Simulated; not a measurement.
Alloying AlGaAs2 with In

Method: DFT PBEsol, scalar-relativistic, plane waves, PAW. (420 eV cutoff, 6×6×6 k-mesh, Gaussian smearing of 0.10 eV, no spin polarisation)

Starting point, cell and atoms relaxed:

```
Al Ga As
1.0
     0.00000   -2.31433    6.54431
     0.00000   -6.94299    0.00000
     6.01281   -3.47150    0.00000
Al Ga As
3 3 6
Direct
  0.99932 0.66689 0.66667
  0.99932 0.33356 0.33333
  0.99932 0.00023 0.00000
  0.50040 0.16653 0.66667
  0.50040 0.83320 0.33333
  0.50040 0.49987 0.00000
  0.37500 0.54167 0.66667
  0.37500 0.20833 0.33333
  0.37500 0.87500 0.00000
  0.87528 0.04157 0.66667
  0.87528 0.70824 0.33333
  0.87528 0.37491 0.00000
```

In takes some of the 3 Al sites (atoms counted from 1 in the order above); cell and atoms are relaxed within the symmetry of each ordered start. The mixing energy is per mixed site over the two end members in this structure and cell, which needn't be the stable phases, so a gain doesn't show that the mixture is stable. These are small ordered cells, not random alloys. Gaps are Kohn–Sham gaps, read on the k-mesh where the zone wasn't searched.

| x(In) | sites with In | ΔH_mix (meV/site) | V (Å³/atom) | excess V (%) | space group | gap (eV) |
| --- | --- | --- | --- | --- | --- | --- |
| 0.000 | none | 0.0 | 22.77 | 0.00 | R3m (160) | 0.82 |
| 0.333 | 2 | -9.4 | 23.57 | -0.34 | Cm (8) | 0.46 |
| 0.667 | 1 2 | -8.2 | 24.46 | -0.30 | Cm (8) | 0.09 |
| 1.000 | all | 0.0 | 25.41 | 0.00 | R3m (160) | metal |

1 further run of this set didn't finish or converge.

Cost: 4 runs of about 51 core-minutes in all, on Arm Neoverse V2 (shared hosts).